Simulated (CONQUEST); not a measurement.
TiB:

```
Ti B
1.0
     3.06000    0.00000    0.00000
     0.00000    4.56000    0.00000
     0.00000    0.00000    6.12000
Ti B
4 4
Direct
  0.25000 0.37700 0.67700
  0.75000 0.62300 0.32300
  0.75000 0.87700 0.82300
  0.25000 0.12300 0.17700
  0.25000 0.89700 0.52900
  0.75000 0.10300 0.47100
  0.75000 0.39700 0.97100
  0.25000 0.60300 0.02900
```

```yaml
Program: CONQUEST 1.3
Task: single point
Functional: PBE
Potentials_or_basis: PseudoDojo NC PBE, DZP, grid cutoff 150 Ha
k_mesh: 9 × 6 × 5
Occupations: fermi-dirac, width 0.05 eV
Spin: no spin polarisation
```

On this cell: pressure 0.6 GPa; largest force 0.288 eV/Å; band gap on the k mesh none (metal or under the smearing width).

The same run follows on a disturbed copy (atoms moved at random, drawn with an rms of 0.05 Å):

```
Ti B
1.0
     3.06000    0.00000    0.00000
     0.00000    4.56000    0.00000
     0.00000    0.00000    6.12000
Ti B
4 4
Direct
  0.26352 0.37703 0.68112
  0.75106 0.61704 0.32627
  0.75570 0.87953 0.81937
  0.24376 0.12966 0.17148
  0.23727 0.89987 0.52826
  0.75740 0.09792 0.47584
  0.75551 0.40071 0.96340
  0.24567 0.59744 0.03156
```

What does the disturbed cell give?

The energy (extrapolated to zero smearing) moves by +11.8 meV/atom; pressure 1.3 GPa; largest force 0.967 eV/Å; band gap on the k mesh none (metal or under the smearing width).

Forces on the atoms (eV/Å):
```
Ti  -0.466  0.004 -0.434
Ti  -0.098  0.323 -0.347
Ti  -0.262 -0.213  0.374
Ti   0.354 -0.668  0.602
B    0.925  0.019  0.057
B   -0.587  0.098 -0.602
B   -0.226  0.138  0.506
B    0.349  0.287 -0.160
```

Stress tensor (GPa, compression positive):
```
 0.41 -0.55  0.35
-0.55  2.58 -0.42
 0.35 -0.42  0.99
```

Caveats: the basis of atomic orbitals isn't converged, which shifts pressures, moduli and gaps.

Cost: of two timed runs behind this (PBE single point), the shorter took 3.6 min of wall time and the longer 7.5 min, on one thread of Intel Xeon Platinum 8581C (Emerald Rapids). Launch command: `OMP_NUM_THREADS=1 Conquest`. The hosts were shared, so the times are rough.
